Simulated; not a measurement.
**Debugging a calculation of AlNi2**

Someone meant to compute AlNi2 with r2SCAN, plane waves and PAW and wrote this input.

```yaml
crystal:
  lattice:
    - [3.9740030242, 0.0, 0.0]
    - [-1.9870015121, 3.4415875737, 0.0]
    - [0.0, 0.0, 4.90425882]
  atoms:
    - { symbol: Al, position: [0.3333333333, 0.6666666667, 0.18987406] }
    - { symbol: Al, position: [0.6666666667, 0.3333333333, 0.81012594] }
    - { symbol: Ni, position: [0.3333333333, 0.6666666667, 0.68511004] }
    - { symbol: Ni, position: [0.6666666667, 0.3333333333, 0.31488996] }
    - { symbol: Ni, position: [0.0, 0.0, 0.5] }
    - { symbol: Ni, position: [0.0, 0.0, 0.0] }
basis:
  ecutwfc: 500
kpoints:
  mp_grid: { grid: [12, 12, 8] }
hamiltonian:
  xc: r2scan
scf:
  occupations: { method: gaussian, width: 0.1 }
  smearing: 0.1
output:
  forces: true
  stress: true
  eigenvalues: true
```

Command:

```bash
dft run input.yaml --threads 1 --pin off --max-ram 2560MiB --backend cpu --events-out ev --progress --plain --runs-dir out
```

Output, shortened:

```text
Error: YAML parse error: error: line 21 column 3: unknown field `smearing`, expected one of max_iter, algorithm, n_extra_bands, self_checks, convergence, lower_state_search, omitted_lower_state_checks, lower_solution_reach, mixing, occupations, eigensolver, initial_density, exx
  --> <input>:21:3
   |
19 | scf:
20 |   occupations: { method: gaussian, width: 0.1 }
21 |   smearing: 0.1
   |   ^ unknown field `smearing`, expected one of max_iter, algorithm, n_extra_bands, self_checks, convergence, lower_state_search, omitted_lower_state_checks, lower_solution_reach, mixing, occupations, eigensolver, initial_density, exx
22 | output:
23 |   forces: true
   |
```

Question: What is wrong, and how is it cured?

Answer: The fault is a key that the program doesn't know. The parser takes only the keys that it knows. The cure is the key removed, its setting being given under the right name.

Fix:

```diff
 scf:
-  smearing: 0.1
```

The mended run converges, with a pressure of 0.65 GPa, no gap.

The mended run took 70 s on 1 thread of Intel(R) Xeon(R) Platinum 8259CL CPU @ 2.50GHz (Skylake/Cascade Lake) (shared host), peak memory 0.79 GiB.